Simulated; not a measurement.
**Two inputs for AlH3O3**

Cell: a computed structure from the Materials Project (it need not be an observed phase), atoms as given.

Space group P-1 (No. 2); a = 5.0597, b = 6.2853, c = 7.0381 Å, α = 83.38°, β = 80.89°, γ = 81.41°.

| site | Wyckoff | site symmetry | x | y | z |
| --- | --- | --- | --- | --- | --- |
| Al1 | 2i | 1 | 0.0192 | 0.6651 | 0.3363 |
| Al2 | 2i | 1 | 0.5303 | 0.8352 | 0.1658 |
| H5 | 2i | 1 | 0.8803 | 0.9211 | 0.8787 |
| H6 | 2i | 1 | 0.3600 | 0.5200 | 0.1133 |
| H8 | 2i | 1 | 0.2192 | 0.2675 | 0.3219 |
| H9 | 2i | 1 | 0.2350 | 0.9717 | 0.6219 |
| H11 | 2i | 1 | 0.4044 | 0.6941 | 0.4990 |
| H14 | 2i | 1 | 0.2062 | 0.5407 | 0.8733 |
| O17 | 2i | 1 | 0.6994 | 0.1991 | 0.5834 |
| O18 | 2i | 1 | 0.1782 | 0.3783 | 0.4140 |
| O19 | 2i | 1 | 0.7541 | 0.5712 | 0.2171 |
| O21 | 2i | 1 | 0.2710 | 0.6684 | 0.0945 |
| O24 | 2i | 1 | 0.8125 | 0.9372 | 0.2686 |
| O26 | 2i | 1 | 0.3108 | 0.1028 | 0.1014 |

One atom of each set is listed.

Reference run. Level of theory: DFT, PBE, plane waves and PAW, scalar-relativistic, 420 eV cutoff, Γ-centred 5×4×4 k-points, Fermi–Dirac smearing 0.02 eV.

Question: The input is changed as follows: `basis.ecutwfc`: not typed → 22.0 Ry; `total_charge`: not typed → -1; `scf.eigensolver.kind`: not typed → davidson. What happens to V_zz (10²¹ V/m²) and η?

Answer: 

```
site  V_zz reference  η reference  V_zz changed  η changed
 Al2           -0.69         0.76         -0.70       0.72
  H5            3.51         0.02          3.35       0.03
  H6            3.96         0.03          3.74       0.03
  H9            3.29         0.04          3.16       0.05
 H11            3.78         0.00          3.60       0.01
 H14            3.66         0.07          3.51       0.08
 O17           10.89         0.30         10.26       0.31
 O18           11.36         0.54         10.64       0.54
 O19           11.82         0.55         11.04       0.55
 O21           11.71         0.25         10.84       0.27
 O24            9.98         0.54          9.51       0.54
 O26           10.48         0.38          9.92       0.39
```

The largest change of V_zz along a kept axis is on O21, from 11.71 to 10.84. In per cent, |V_zz| changes by -6 to -4 on H, -7 to -5 on O (all sites that start above 2). On Al1 (not in the table) the largest principal value lies along another axis in the second run, so the two V_zz can't be compared directly. The table leaves out 2 of the 14 sites, with |V_zz| up to 3.57; their tensors move by 0.15 at most along any direction. The statements above cover all sites. The changed cell holds a charge of -1 on a uniform background, so it isn't the neutral crystal. It has an odd number of electrons and no spin polarisation, so the extra carrier is shared by both spins and spread out, where a real one carries spin and can localise. At these positions the changed run has forces up to 0.5 eV/Å, so its atoms aren't at their own equilibrium. The gap no longer holds the Fermi energy in the changed run, so its gradients also hang on the k-mesh and the smearing. SCF iterations: 7 and 8. New warnings: cutoff below recommended. In the changed run the cutoff of 299 eV lies below the one recommended for these PAW files, so its values aren't converged ones.

Of two timed runs behind this (inputs of 28 atoms), the shorter needed 53 s of wall time and the longer 64 s, on one thread of Intel Xeon Platinum 8259CL (Skylake/Cascade Lake). Launch command: `dft run input.yaml --threads 1 --pin off --max-ram 2560MiB --backend cpu --events-out ev --progress --plain --runs-dir out`. The hosts were shared, and the program was a development build.
